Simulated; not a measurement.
**Uniaxial strain in SiO2**

Cell: an entry of the Crystallography Open Database (COD) whose atoms were relaxed with PBE, the cell held.

```yaml
crystal:
  lattice:
    - [4.77500, 0.00000, 0.00000]
    - [-2.38750, 4.13527, 0.00000]
    - [0.00000, 0.00000, 5.30460]
  atoms:
    - { symbol: Si, position: [0.45510, 0.00000, 0.83333] }
    - { symbol: Si, position: [0.00000, 0.45510, 0.16667] }
    - { symbol: Si, position: [0.54490, 0.54490, 0.50000] }
    - { symbol: O, position: [0.40309, 0.29101, 0.73346] }
    - { symbol: O, position: [0.29101, 0.40309, 0.26654] }
    - { symbol: O, position: [0.70899, 0.11207, 0.06679] }
    - { symbol: O, position: [0.59691, 0.88793, 0.59988] }
    - { symbol: O, position: [0.88793, 0.59691, 0.40012] }
    - { symbol: O, position: [0.11207, 0.70899, 0.93321] }
```

Sites (sets of like atoms) are named by element and the number of their first atom in this list.

Level of theory: DFT, PBE, plane waves and PAW, scalar-relativistic, 420 eV cutoff, Γ-centred 7×7×6 k-points, Fermi–Dirac smearing 0.02 eV.

The cell is stretched along z (the third Cartesian axis of the run's cell), x and y held, and the ions relax again each time. Tension counts as positive.

```
strain along z (%)  stress along z (GPa)  stress along x (GPa)  gap on the k-mesh (eV)
                -3                 -11.8                  -7.7                    6.15
                -2                     ?                     ?                       ?
                -1                  -8.2                  -6.7                    6.11
                 0                  -6.7                  -6.3                    6.08
                +1                  -5.2                  -5.9                    6.06
                +2                  -3.8                  -5.6                    6.03
                +3                  -2.5                  -5.3                    5.99
```

Problem. Estimate the row at -2 % from the others.

Solution. stress along z (GPa): -10.0; stress along x (GPa): -7.2; gap on the k-mesh (eV): 6.13. Worked: parabolas through the other 6 rows give -9.9 and -7.2 GPa at -2 %. Their slopes at zero strain are 154 GPa (the stiffness along z) and 40 GPa (the coupling of z to x). They hold at this cell, where the calculated pressure is 6.4 GPa. The gap closes by 25 meV per per cent of stretch between the rows next to zero strain; the parabola gives 6.13 eV for the withheld row.

PBE gaps are too small, by a third to a half in many semiconductors; their changes with strain are better.

All values belong to this cell and structure model. The cell is 7 % smaller than that of α-quartz at ambient conditions, so the entry probably stands for a crystal under pressure.

Run times: 7 timed runs behind this (inputs of 9 atoms) took 7 to 13 s of wall time each (median 8.3 s), on 4 threads of Intel Xeon Platinum 8488C (Sapphire Rapids). Launch command: `dft run input.yaml --threads 4 --pin off --max-ram 8192MiB --backend cpu --events-out ev --progress --plain --runs-dir out`. The hosts were shared, and the program was a development build.
